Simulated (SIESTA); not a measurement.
# SiO2 under changes of volume

One of the cells (14.956 Å³/atom); the others are scaled copies at fixed shape and fractional positions:

```
Si O
1.0
    -2.47729    2.47729    3.65567
     2.47729   -2.47729    3.65567
     2.47729    2.47729   -3.65567
Si O
2 4
Direct
  0.75000 0.25000 0.50000
  0.00000 0.00000 0.00000
  0.87500 0.02821 0.65321
  0.77821 0.12500 0.15321
  0.97179 0.62500 0.84679
  0.37500 0.22179 0.34679
```

The cell comes from a database or a generator and needn't be the stable form of this composition.

```yaml
Program: SIESTA 5.4.2
Functional: LDA
Potentials_or_basis: PseudoDojo 0.4 standard (LDA files)
Basis: DZP (energy shift 0.003 Ry)
Grid_cutoff: 800 Ry
Energy_shift: 0.003 Ry
k_mesh: 6 × 6 × 6
Occupations: fermi-dirac, width 0.05 eV
Spin: no spin polarisation
```

```tsv
volume (Å³/atom)	energy over the lowest point (meV/atom)	pressure (GPa)	gap on the mesh (eV)	largest force (eV/Å)
14.059	28.29	10.8	6.86	0.961
14.358	11.98	6.8	6.77	0.695
14.657	2.79	3.2	6.67	0.451
14.956	0.00	-0.1	6.56	0.226
15.256	?	?	?	?
15.555	11.26	-5.7	6.26	0.176
15.854	24.25	-8.1	6.09	0.355
```

Q: What does the run at 15.256 Å³/atom give?

A: Energy over the lowest point 3.00 meV/atom; pressure -3.1 GPa; gap on the mesh 6.43 eV; largest force 0.017 eV/Å.

Worked out: A Birch-Murnaghan fit of order 3 (a polynomial in V^(-2/3)) to the other rows has its minimum at 14.95 Å³/atom with B0 = V·E''(V) = 156 GPa and B' = 4.1 at fixed shape and positions, which overstates the stiffness. It gives 3.02 meV/atom at 15.256 Å³/atom, against the run's 3.00, and -dE/dV = -3.1 GPa, against -3.1. A parabola through the other rows of the gap, of slope -7.47 eV per unit of ln V there, gives 6.42 eV, against the run's 6.43.

Energies are extrapolated to zero smearing.

Caveats: the basis of atomic orbitals isn't converged, which shifts pressures, moduli and gaps.

A mesh can miss the band edges.

Timing: 7 timed runs behind this (LDA single point; inputs of 6 atoms) took 56 to 66 s of wall time each (median 64 s), on one thread of Arm Neoverse V1. Launch command of the longest: `siesta < SiO2.fdf > SiO2.out 2>&1`. The hosts were shared with other jobs.
